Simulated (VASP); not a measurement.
The system is MgTe.

```xyz
4
Lattice="4.5200 0.0000 0.0000 -2.2600 3.9144 0.0000 0.0000 0.0000 7.3300" Properties=species:S:1:pos:R:3 pbc="T T T"
Te    2.2600    1.3048    6.4870
Te    0.0000    2.6096    2.8220
Mg    2.2600    1.3048    3.6650
Mg    0.0000    2.6096    0.0000
```

```yaml
Program: VASP 6.6.1
Task: relaxation of cell and atoms
Functional: PW91
Potentials_or_basis: VASP PAW PBE potentials, release 64 (Te, Mg)
Cutoff: 600 eV
k_mesh: 7 × 7 × 4
Occupations: fermi-dirac, width 0.05 eV
Spin: no spin polarisation
```

At the start: pressure 2.4 GPa; volume 32.42 Å³/atom.

Q: How do energy, volume and symmetry change on relaxing?

A: Over 8 steps the energy falls by 17.3 meV/atom and the volume is 34.42 Å³/atom (+6.2 %); space group P6_3mc (No. 186, to 0.05 Å).

The path:
```csv
step,energy change (eV),largest force (eV/Å),pressure (GPa),volume (Å³)
1,0.0000,0.2352,2.36,129.69
2,-0.0644,0.0603,-0.30,138.86
3,-0.0653,0.0766,-0.05,137.82
4,-0.0664,0.0546,-0.01,137.70
5,-0.0677,0.0133,0.09,137.35
6,-0.0684,0.0124,0.05,137.47
7,-0.0691,0.0114,-0.02,137.78
8,-0.0692,0.0043,-0.01,137.69
```

Final structure:
```cif
data_structure
_symmetry_space_group_name_H-M 'P 1'
_symmetry_Int_Tables_number 1
_cell_length_a 4.6055
_cell_length_b 4.6055
_cell_length_c 7.4959
_cell_angle_alpha 90.000
_cell_angle_beta 90.000
_cell_angle_gamma 120.000
_cell_volume 137.69
loop_
_atom_site_label
_atom_site_type_symbol
_atom_site_fract_x
_atom_site_fract_y
_atom_site_fract_z
_atom_site_occupancy
Te1 Te 0.66667 0.33333 0.88062 1
Te2 Te 0.33333 0.66667 0.38062 1
Mg1 Mg 0.66667 0.33333 0.50438 1
Mg2 Mg 0.33333 0.66667 0.00438 1
```

Caveat: the PAW data sets were made with another functional, which shifts forces and pressure a little.

Timing: the PW91 cell relaxation behind this (4 atoms in its input) took 5.9 min of wall time on one MPI rank of Intel Xeon Platinum 8175M (Skylake/Cascade Lake). Command: `mpirun -np 1 vasp_std > vasp.out`. The host was shared with other jobs.
